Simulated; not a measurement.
**Stress against strain in TiSe$_{2}$**

```xyz
3
Lattice="3.5360 0.0000 0.0000 -1.7680 3.0623 0.0000 0.0000 0.0000 6.0040" Properties=species:S:1:pos:R:3 pbc="T T T"
Ti    0.0000    0.0000    0.0000
Se    0.0000    2.0415    1.5322
Se    1.7680    1.0208    4.4718
```

Atom numbers follow the list: Ti1, Se2, Se3.

The conventional cell has a = 3.536 Å, b = 3.536 Å, c = 6.004 Å, α = 90.00°, β = 90.00°, γ = 120.00°. Ti (atom 1) is surrounded by 6 Se at 2.55 Å. Se (atom 2) is surrounded by 3 Ti at 2.55 Å.

The cell is COD entry 1548816, which may be a prediction rather than a measurement; nothing was relaxed.

Theory: DFT, PBEsol, all-electron LAPW, scalar-relativistic.

Sampling and basis: a Γ-centred 12×12×6 k mesh, Fermi–Dirac smearing of 0.03 eV, basis error target 1 meV/atom, no spin polarisation.

The strain is applied along the Cartesian axes of the cell as listed (the other components stay zero). Fractional coordinates are held (clamped ions).

σ is the change of stress from the unstrained cell, whose pressure is -2.28 GPa (positive in compression); in σ tension is positive, so slopes are stress–strain coefficients at that pressure. In a metal the k mesh adds noise.

Only quantities that a quadratic follows smoothly over the whole series are listed; rougher ones are left out.

```csv
εzz,σzz (GPa),σxx (GPa)
-0.0300,-4.14,-1.80
-0.0200,-2.70,-1.17
-0.0100,-1.31,-0.57
0.0000,0.00,0.00
0.0200,2.39,1.08
0.0300,3.45,1.59
```

Q: Fit the series and read off the stiffness at zero strain.

A: Least-squares fits y = p0 + p1 x + p2 x² to the rows give σzz (GPa): p1 = 127, p2 = -380; σxx (GPa): p1 = 56.4, p2 = -120. So C33 = 127 GPa and C13 = 56 GPa, for these axes.

Q: One run, at εzz = 0.0100, is withheld. Predict its row.

A: The fits give 1.23, 0.56; the run gave 1.23, 0.55.

Cost: 7 timed runs behind this (inputs of 3 atoms) took 53 to 80 s of wall time each (median 58 s), on one thread of Arm Neoverse V2 or Intel Xeon Platinum 8375C (Ice Lake). Launch command: `dft run input.yaml --threads 1 --pin off --max-ram 6144MiB --backend cpu --events-out ev --progress --plain --runs-dir out`. The hosts were shared with other jobs. The program was a development build.
